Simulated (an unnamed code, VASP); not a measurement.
**NiO2 in VASP and in the unnamed code**

INCAR

```
SYSTEM = NiO2
PREC = Accurate
ENCUT = 600
EDIFF = 1E-6
ISMEAR = 0
SIGMA = 0.02
LREAL = .FALSE.
LASPH = .TRUE.
NELM = 100
ALGO = Fast
ISIF = 3
LWAVE = .FALSE.
LCHARG = .FALSE.
GGA = PE
IVDW = 12
IBRION = 2
NSW = 100
EDIFFG = -0.005
```

KPOINTS

```
regular mesh
0
G
  12 12 6
  0 0 0
```

Contents of POSCAR:

```
NiO2
1.0
    2.4368597288     -1.4064409958      0.0011108151
    2.4368597288      1.4064409958      0.0011108151
   -1.6047038589      0.0000000000      4.4939112975
Ni O
1 2
Direct
    0.0000000000      0.0000000000      0.0000000000
    0.7355924671      0.7355924671      0.2098188886
    0.2644075329      0.2644075329      0.7901811114
```

Input for the unnamed code:

```yaml
crystal:
  lattice:
    - [2.4368597327, -1.4064409964, 0.0011108095]
    - [2.4368597327, 1.4064409964, 0.0011108095]
    - [-1.6047038718, 0.0, 4.4939113166]
  atoms:
    - { symbol: Ni, position: [0.0, 0.0, 0.0] }
    - { symbol: O, position: [0.735592468, 0.735592468, 0.2098188881] }
    - { symbol: O, position: [0.264407532, 0.264407532, 0.7901811119] }
basis:
  ecutwfc: 420
kpoints:
  mp_grid: { grid: [12, 12, 6] }
hamiltonian:
  xc: pbe
  dispersion: d3bj
scf:
  occupations: { method: gaussian, width: 0.02 }
output:
  forces: true
  stress: true
  eigenvalues: true
relax:
  adjacent_minimum: "off"
  f_tol: 0.005
  max_steps: 80
  cell: { stress_tol: 0.05 }
```

Alike in both runs: task relaxation of cell and atoms; functional PBE; dispersion D3(BJ); k mesh 12 × 12 × 6; occupations gaussian, width 0.02 eV; no spin polarisation.

|  | VASP | unnamed code |
| --- | --- | --- |
| version | VASP 6.6.1 | unnamed code |
| potentials or method | VASP PAW PBE potentials, release 64 (Ni, O) | scalar-relativistic, plane waves, PAW |
| plane-wave cutoff (eV) | 600 | 420 |
| valence electrons in the cell | 22 | 30 |

VASP gave:

* gap on the k mesh at the Fermi level, each at its own relaxed structure (eV): 0.89
* relaxed volume (Å³/atom): 10.11
* relaxed cell length with the largest relative difference (Å): 4.700

Task: What did the unnamed code give for the same quantities?

Result: gap on the k mesh at the Fermi level, each at its own relaxed structure (eV): 0.94; relaxed volume (Å³/atom): 10.24; relaxed cell length with the largest relative difference (Å): 4.761.

The two sets of potentials don't hold the same shells in valence.

A k mesh can miss the band edges. Spin polarisation is off, so any magnetic state and its effect on volume and gap are missing. As with any semilocal functional, this PBE gap is likely too small.
